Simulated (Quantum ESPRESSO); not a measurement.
# SnSe (Fm-3m) in Quantum ESPRESSO: a series of runs

Runs on SnSe. Level: LDA. Tasks: single point, equation of state.

Everything below comes from runs of Quantum ESPRESSO 7.5. Logs are shortened: lines on timing, memory, paths and dates and some standing lists are left out, and cuts for length are marked.

## Step 1: The structure

It takes space group Fm-3m (No. 225, cubic). The conventional cell has a = 6.020 Å, b = 6.020 Å, c = 6.020 Å, α = 90.00°, β = 90.00°, γ = 90.00°. Around Sn (site symmetry m-3m) lie 6 Se at 3.01 Å. Around Se (site symmetry m-3m) lie 6 Sn at 3.01 Å.

Measurements of this composition are mostly on another form, of space group No. 62.

## Step 2: Single point, LDA, 25.63 Å³/atom

File pw.in:

```
&CONTROL
  calculation = 'scf'
  prefix = 'pwscf'
  outdir = './tmp'
  pseudo_dir = './pseudo'
  tprnfor = .true.
  tstress = .true.
  disk_io = 'nowf'
/
&SYSTEM
  ibrav = 0
  nat = 2
  ntyp = 2
  ecutwfc = 86
  nbnd = 22
  occupations = 'smearing'
  smearing = 'fd'
  degauss = 0.00367493
/
&ELECTRONS
  conv_thr = 4d-10
  electron_maxstep = 120
  mixing_beta = 0.5
/
ATOMIC_SPECIES
Sn   118.7100 Sn.upf
Se    78.9710 Se.upf
CELL_PARAMETERS angstrom
   0.0000000000    2.9485541872    2.9485541872
   2.9485541872    0.0000000000    2.9485541872
   2.9485541872    2.9485541872    0.0000000000
ATOMIC_POSITIONS crystal
Sn     0.0000000000    0.0000000000    0.0000000000
Se     0.5000000000    0.5000000000    0.5000000000
K_POINTS automatic
8 8 8 0 0 0
```

Potentials or basis: PseudoDojo 0.4.1 SR LDA standard.

Command:

```sh
> OMP_NUM_THREADS=1 pw.x -in pw.in > pw.out
```

pw.out:

```text
This program is part of the open-source Quantum ESPRESSO suite
     for quantum simulation of materials; please cite
[... 9 lines left out ...]
     --------------------
     sticks:   dense  smooth     PW     G-vecs:    dense   smooth      PW
     Sum        1483    1483    433                37309    37309    5817

     Using Slab Decomposition

     bravais-lattice index     =            0
     lattice parameter (alat)  =       7.8799  a.u.
     unit-cell volume          =     345.9823 (a.u.)^3
     number of atoms/cell      =            2
     number of atomic types    =            2
     number of electrons       =        30.00
     number of Kohn-Sham states=           22
     kinetic-energy cutoff     =      86.0000  Ry
     charge density cutoff     =     344.0000  Ry
     scf convergence threshold =      4.0E-10
     mixing beta               =       0.5000
     number of iterations used =            8  plain     mixing
     Exchange-correlation= SLA  PW   NOGX NOGC
                           (   1   4   0   0   0   0   0)

     celldm(1)=   7.879941  celldm(2)=   0.000000  celldm(3)=   0.000000
     celldm(4)=   0.000000  celldm(5)=   0.000000  celldm(6)=   0.000000

     crystal axes: (cart. coord. in units of alat)
               a(1) = (   0.000000   0.707107   0.707107 )
               a(2) = (   0.707107   0.000000   0.707107 )
               a(3) = (   0.707107   0.707107   0.000000 )

     reciprocal axes: (cart. coord. in units 2 pi/alat)
               b(1) = ( -0.707107  0.707107  0.707107 )
               b(2) = (  0.707107 -0.707107  0.707107 )
               b(3) = (  0.707107  0.707107 -0.707107 )

     PseudoPot. # 1 for Sn read from file:
     Sn.upf
     Pseudo is Norm-conserving + core correction, Zval = 14.0
     Generated using ONCVPSP code by D. R. Hamann
     Using radial grid of 1608 points,  6 beta functions with:
                l(1) =   0
                l(2) =   0
                l(3) =   1
                l(4) =   1
                l(5) =   2
                l(6) =   2

     PseudoPot. # 2 for Se read from file:
     Se.upf
     Pseudo is Norm-conserving + core correction, Zval = 16.0
     Generated using ONCVPSP code by D. R. Hamann
     Using radial grid of 1198 points,  6 beta functions with:
                l(1) =   0
                l(2) =   0
                l(3) =   1
                l(4) =   1
                l(5) =   2
                l(6) =   2

     atomic species   valence    mass     pseudopotential
     Sn               14.00   118.71000     Sn( 1.00)
     Se               16.00    78.97100     Se( 1.00)

     48 Sym. Ops., with inversion, found

   Cartesian axes

     site n.     atom                  positions (alat units)
         1        Sn     tau(   1) = (   0.0000000   0.0000000   0.0000000  )
         2        Se     tau(   2) = (   0.7071068   0.7071068   0.7071068  )

     number of k points=    29  Fermi-Dirac smearing, width (Ry)=  0.0037
                       cart. coord. in units 2pi/alat
        k(    1) = (   0.0000000   0.0000000   0.0000000), wk =   0.0039062
        k(    2) = (   0.0883883   0.0883883  -0.0883883), wk =   0.0312500
        k(    3) = (   0.1767767   0.1767767  -0.1767767), wk =   0.0312500
        k(    4) = (   0.2651650   0.2651650  -0.2651650), wk =   0.0312500
        k(    5) = (  -0.3535534  -0.3535534   0.3535534), wk =   0.0156250
        k(    6) = (   0.1767767   0.0000000   0.0000000), wk =   0.0234375
[... 21 lines left out ...]
        k(   28) = (  -0.7071068   0.1767767  -0.0000000), wk =   0.0468750
        k(   29) = (  -0.7071068   0.3535534   0.0000000), wk =   0.0234375

     Dense  grid:    37309 G-vectors     FFT dimensions: (  48,  48,  48)

     Initial potential from superposition of free atoms

     starting charge      29.9987, renormalised to      30.0000
     Starting wfcs are   18 randomized atomic wfcs +    4 random wfcs

     Self-consistent Calculation

     iteration #  1     ecut=    86.00 Ry     beta= 0.50
     Davidson diagonalization with overlap
     ethr =  1.00E-02,  avg # of iterations =  4.6

     Threshold (ethr) on eigenvalues was too large:
     Diagonalizing with lowered threshold

     Davidson diagonalization with overlap
     ethr =  1.29E-04,  avg # of iterations =  3.8

     total energy              =    -399.57537062 Ry
     estimated scf accuracy    <       0.03821200 Ry

     iteration #  2     ecut=    86.00 Ry     beta= 0.50
     Davidson diagonalization with overlap
     ethr =  1.27E-04,  avg # of iterations =  2.0
[... 43 lines left out ...]
     total energy              =    -399.58515315 Ry
     estimated scf accuracy    <          6.8E-10 Ry

     iteration #  9     ecut=    86.00 Ry     beta= 0.50
     Davidson diagonalization with overlap
     ethr =  2.25E-12,  avg # of iterations =  2.0

     End of self-consistent calculation

          k = 0.0000 0.0000 0.0000 (  4645 PWs)   bands (ev):

   -37.8994 -37.8994 -37.8973 -37.8973 -37.8973 -11.3853 -11.3853 -11.3817
   -11.3817 -11.3817  -4.2401   5.0588   7.7561   7.7561   7.7561  14.5440
    14.5440  14.5440  15.9110  15.9110  15.9110  18.4049

          k = 0.0884 0.0884-0.0884 (  4672 PWs)   bands (ev):

   -37.8994 -37.8994 -37.8973 -37.8973 -37.8973 -11.3866 -11.3866 -11.3812
   -11.3796 -11.3796  -4.1177   4.3693   7.7767   7.7767   8.2966  13.6070
    13.7444  13.7444  15.8970  16.3074  16.3074  19.5108
[... 103 lines left out ...]
          k = 0.0000-0.5303 0.5303 (  4660 PWs)   bands (ev):

   -37.8994 -37.8993 -37.8973 -37.8971 -37.8971 -11.4158 -11.3824 -11.3821
   -11.3645 -11.3615  -2.8366   2.7777   4.6257   6.6885   7.4683  13.3957
    13.8164  15.3820  15.6455  20.1870  20.1907  22.8078

          k =-0.7071 0.0000 0.0000 (  4720 PWs)   bands (ev):

   -37.8994 -37.8993 -37.8974 -37.8971 -37.8971 -11.4266 -11.3907 -11.3753
   -11.3583 -11.3583  -2.8298   3.9268   4.1875   6.1764   6.1764  12.8917
    15.6932  15.6932  16.3675  20.8631  22.2083  23.0150

          k = 0.3536 0.1768 0.0000 (  4681 PWs)   bands (ev):

   -37.8994 -37.8993 -37.8973 -37.8972 -37.8972 -11.3997 -11.3856 -11.3826
   -11.3705 -11.3688  -3.5143   2.9604   6.5163   7.5211   8.9230  11.7338
    12.9787  13.9981  15.5802  18.6545  19.7144  19.9394
[... 25 lines left out ...]
          k = 0.0000-0.3536 0.5303 (  4659 PWs)   bands (ev):

   -37.8994 -37.8993 -37.8972 -37.8972 -37.8971 -11.4085 -11.3872 -11.3745
   -11.3728 -11.3621  -2.9196   2.4727   5.2234   6.2291   9.2306  11.3515
    14.0465  14.8237  17.4458  17.5125  20.7047  21.7427

          k =-0.7071 0.1768-0.0000 (  4646 PWs)   bands (ev):

   -37.8994 -37.8993 -37.8973 -37.8971 -37.8971 -11.4209 -11.3861 -11.3792
   -11.3632 -11.3583  -2.8141   3.2983   4.4075   5.7763   7.5131  13.5864
    13.7484  15.9700  16.0881  20.0712  21.5327  23.0907

          k =-0.7071 0.3536 0.0000 (  4648 PWs)   bands (ev):

   -37.8994 -37.8993 -37.8972 -37.8972 -37.8971 -11.4138 -11.3845 -11.3748
   -11.3748 -11.3583  -2.7978   2.8972   5.0113   5.0113   9.2979  11.5479
    14.9391  14.9391  17.4915  17.4915  21.7805  23.1767

     the Fermi energy is    10.3374 ev

!    total energy              =    -399.58515315 Ry
     estimated scf accuracy    <          2.5E-11 Ry
     smearing contrib. (-TS)   =      -0.00000277 Ry
     internal energy E=F+TS    =    -399.58515038 Ry

     The total energy is F=E-TS. E is the sum of the following terms:
     one-electron contribution =    -183.27325984 Ry
     hartree contribution      =     104.59006602 Ry
     xc contribution           =     -91.13020243 Ry
     ewald contribution        =    -229.77175413 Ry

     convergence has been achieved in   9 iterations

     Forces acting on atoms (cartesian axes, Ry/au):

     atom    1 type  1   force =     0.00000000   -0.00000000    0.00000000
     atom    2 type  2   force =     0.00000000    0.00000000    0.00000000

     Total force =     0.000000     Total SCF correction =     0.000000

     Computing stress (Cartesian axis) and pressure

          total   stress  (Ry/bohr**3)                   (kbar)     P=       -1.43
  -0.00000974  -0.00000000  -0.00000000           -1.43       -0.00       -0.00
  -0.00000000  -0.00000974  -0.00000000           -0.00       -1.43       -0.00
  -0.00000000  -0.00000000  -0.00000974           -0.00       -0.00       -1.43

=------------------------------------------------------------------------------=
   JOB DONE.
=------------------------------------------------------------------------------=
```

It took 49 s on 1 thread of Intel Xeon Platinum 8175M at 2.50GHz (Skylake/Cascade Lake), shared host; peak memory 0.11 GiB.

Results:

```
Free energy            : -5436.6330 eV
Pressure               : -0.1 GPa
Band gap on the k mesh : 0.77 eV, indirect (least direct gap 0.88 eV)
```

Caveat: spin-orbit coupling is left out, which moves the levels of the heavy elements.

## Step 3: Single point, LDA, 26.18 Å³/atom

Edit pw.in of step 2 so:

```diff
@@ -28,5 +28,5 @@
 CELL_PARAMETERS angstrom
-   0.0000000000    2.9485541872    2.9485541872
-   2.9485541872    0.0000000000    2.9485541872
-   2.9485541872    2.9485541872    0.0000000000
+   0.0000000000    2.9693193375    2.9693193375
+   2.9693193375    0.0000000000    2.9693193375
+   2.9693193375    2.9693193375    0.0000000000
 ATOMIC_POSITIONS crystal
```

Potentials or basis: PseudoDojo 0.4.1 SR LDA standard.

Command:

```sh
> OMP_NUM_THREADS=1 pw.x -in pw.in > pw.out
```

Wall time 48 s (1 thread of Intel Xeon Platinum 8175M at 2.50GHz (Skylake/Cascade Lake), shared host); peak memory 0.12 GiB.

It converged, with:

```
Free energy            : -5436.6279 eV
Pressure               : -1.3 GPa
Band gap on the k mesh : 0.75 eV, indirect (least direct gap 0.78 eV)
```

Caveat: spin-orbit coupling is left out, which moves the levels of the heavy elements.

## Step 4: Single point, LDA, 26.73 Å³/atom

Edit pw.in of step 3 so:

```diff
@@ -28,5 +28,5 @@
 CELL_PARAMETERS angstrom
-   0.0000000000    2.9693193375    2.9693193375
-   2.9693193375    0.0000000000    2.9693193375
-   2.9693193375    2.9693193375    0.0000000000
+   0.0000000000    2.9897980490    2.9897980490
+   2.9897980490    0.0000000000    2.9897980490
+   2.9897980490    2.9897980490    0.0000000000
 ATOMIC_POSITIONS crystal
```

Command:

```sh
> OMP_NUM_THREADS=1 pw.x -in pw.in > pw.out
```

It took 49 s on 1 thread of Intel Xeon Platinum 8175M at 2.50GHz (Skylake/Cascade Lake), shared host; peak memory 0.12 GiB.

It converged, with:

```yaml
Free_energy: -5436.6151 eV
Pressure: -2.4 GPa
Band_gap_on_the_k_mesh: 0.69 eV, direct
```

Caveat: spin-orbit coupling is left out, which moves the levels of the heavy elements.

## Step 5: Single point, LDA, 27.27 Å³/atom

Edit pw.in of step 4 so:

```diff
@@ -28,5 +28,5 @@
 CELL_PARAMETERS angstrom
-   0.0000000000    2.9897980490    2.9897980490
-   2.9897980490    0.0000000000    2.9897980490
-   2.9897980490    2.9897980490    0.0000000000
+   0.0000000000    3.0100000000    3.0100000000
+   3.0100000000    0.0000000000    3.0100000000
+   3.0100000000    3.0100000000    0.0000000000
 ATOMIC_POSITIONS crystal
```

Command:

```sh
> OMP_NUM_THREADS=1 pw.x -in pw.in > pw.out
```

Wall time 48 s (1 thread of Intel Xeon Platinum 8175M at 2.50GHz (Skylake/Cascade Lake), shared host); peak memory 0.12 GiB.

It converged, with:

```yaml
Free_energy: -5436.5953 eV
Pressure: -3.4 GPa
Band_gap_on_the_k_mesh: 0.61 eV, direct
```

Caveat: spin-orbit coupling is left out, which moves the levels of the heavy elements.

## Step 6: Single point, LDA, 27.82 Å³/atom

Edit pw.in of step 5 so:

```diff
@@ -28,5 +28,5 @@
 CELL_PARAMETERS angstrom
-   0.0000000000    3.0100000000    3.0100000000
-   3.0100000000    0.0000000000    3.0100000000
-   3.0100000000    3.0100000000    0.0000000000
+   0.0000000000    3.0299343558    3.0299343558
+   3.0299343558    0.0000000000    3.0299343558
+   3.0299343558    3.0299343558    0.0000000000
 ATOMIC_POSITIONS crystal
```

Potentials or basis: PseudoDojo 0.4.1 SR LDA standard.

Command:

```sh
> OMP_NUM_THREADS=1 pw.x -in pw.in > pw.out
```

Wall time 48 s (1 thread of Intel Xeon Platinum 8175M at 2.50GHz (Skylake/Cascade Lake), shared host); peak memory 0.12 GiB.

It converged, with:

```
Free energy            : -5436.5694 eV
Pressure               : -4.2 GPa
Band gap on the k mesh : 0.53 eV, direct
```

Caveat: spin-orbit coupling is left out, which moves the levels of the heavy elements.

## Step 7: Single point, LDA, 28.36 Å³/atom

Edit pw.in of step 6 so:

```diff
@@ -28,5 +28,5 @@
 CELL_PARAMETERS angstrom
-   0.0000000000    3.0299343558    3.0299343558
-   3.0299343558    0.0000000000    3.0299343558
-   3.0299343558    3.0299343558    0.0000000000
+   0.0000000000    3.0496098055    3.0496098055
+   3.0496098055    0.0000000000    3.0496098055
+   3.0496098055    3.0496098055    0.0000000000
 ATOMIC_POSITIONS crystal
```

Command:

```sh
> OMP_NUM_THREADS=1 pw.x -in pw.in > pw.out
```

Run time: 51 s. Hardware: 1 thread of Intel Xeon Platinum 8175M at 2.50GHz (Skylake/Cascade Lake), shared host; peak memory 0.12 GiB.

Results (log left out):

```yaml
Free_energy: -5436.5381 eV
Pressure: -5.0 GPa
Band_gap_on_the_k_mesh: 0.45 eV, direct
```

Caveat: spin-orbit coupling is left out, which moves the levels of the heavy elements.

## Step 8: Single point, LDA, 28.91 Å³/atom

Edit pw.in of step 7 so:

```diff
@@ -28,5 +28,5 @@
 CELL_PARAMETERS angstrom
-   0.0000000000    3.0496098055    3.0496098055
-   3.0496098055    0.0000000000    3.0496098055
-   3.0496098055    3.0496098055    0.0000000000
+   0.0000000000    3.0690345955    3.0690345955
+   3.0690345955    0.0000000000    3.0690345955
+   3.0690345955    3.0690345955    0.0000000000
 ATOMIC_POSITIONS crystal
```

Command:

```sh
> OMP_NUM_THREADS=1 pw.x -in pw.in > pw.out
```

It took 53 s on 1 thread of Intel Xeon Platinum 8175M at 2.50GHz (Skylake/Cascade Lake), shared host; peak memory 0.13 GiB.

Results (log left out):

* Free energy: -5436.5018 eV
* Pressure: -5.7 GPa
* Band gap on the k mesh: 0.38 eV, direct

Caveat: spin-orbit coupling is left out, which moves the levels of the heavy elements.

## Step 9: Equation of state, LDA

Potentials or basis: PseudoDojo 0.4.1 SR LDA standard.

No new run: the results of the series are fitted here.

What came out:

```
Equilibrium volume : 25.58 Å³/atom (rough: see the caveat)
Bulk modulus       : 60 GPa (rough)
```

Energy against volume, from the lowest point:
| volume (Å³/atom) | energy (meV/atom) |
| --- | --- |
| 25.635 | 0.00 |
| 26.180 | 2.54 |
| 26.725 | 8.95 |
| 27.271 | 18.82 |
| 27.816 | 31.76 |
| 28.362 | 47.45 |
| 28.907 | 65.59 |

Caveat: the minimum lies near or beyond the end of the volumes run.
